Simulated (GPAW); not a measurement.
ZnO (zincite):

```
CELL_PARAMETERS angstrom
3.24931 0.00000 0.00000
-1.62465 2.81398 0.00000
0.00000 0.00000 5.20571
ATOMIC_POSITIONS crystal
Zn 0.66667 0.33333 0.00000
Zn 0.33333 0.66667 0.50000
O 0.33333 0.66667 0.87901
O 0.66667 0.33333 0.37901
```

| Property | Result |
| --- | --- |
| Program | GPAW 26.7.0 |
| Task | relaxation of cell and atoms |
| Functional | RPBE |
| Dispersion | D4 |
| Potentials or basis | the program's PAW data sets (release 1.2.1) made for this functional |
| Cutoff | 800 eV |
| Basis | pw |
| k mesh | 6 × 6 × 3 |
| Occupations | fermi-dirac, width 0.05 eV |
| Spin | no spin polarisation |

At the start: pressure 3.0 GPa; volume 11.90 Å³/atom.

Task: How do energy, volume and symmetry change on relaxing?

Result: Over 6 steps the energy falls by 2.7 meV/atom and the volume is 12.15 Å³/atom (+2.1 %); space group P6_3mc (No. 186, to 0.05 Å).

Step by step:
| step | energy change (eV) | largest force (eV/Å) | pressure (GPa) | volume (Å³) |
| --- | --- | --- | --- | --- |
| 1 | 0.0000 | 0.0823 | 2.96 | 47.60 |
| 2 | -0.0017 | 0.0664 | 2.72 | 47.68 |
| 3 | -0.0046 | 0.0384 | 2.27 | 47.83 |
| 4 | -0.0077 | 0.0055 | 1.65 | 48.04 |
| 5 | -0.0099 | 0.0250 | 0.91 | 48.30 |
| 6 | -0.0108 | 0.0433 | 0.13 | 48.59 |

Final structure:
```
Zn O
1.0
     3.26848    0.00000    0.00000
    -1.63424    2.83059    0.00000
     0.00000    0.00000    5.25184
Zn O
2 2
Direct
  0.66667 0.33333 0.99868
  0.33333 0.66667 0.49868
  0.33333 0.66667 0.88033
  0.66667 0.33333 0.38032
```

Caveat: the k mesh is coarse; the real-space grid changes only in steps as the cell moves.

The RPBE+D4 cell relaxation behind this (4 atoms in its input) took 3.9 min on one thread of Intel Xeon Platinum 8375C (Ice Lake). The host was shared with other jobs.
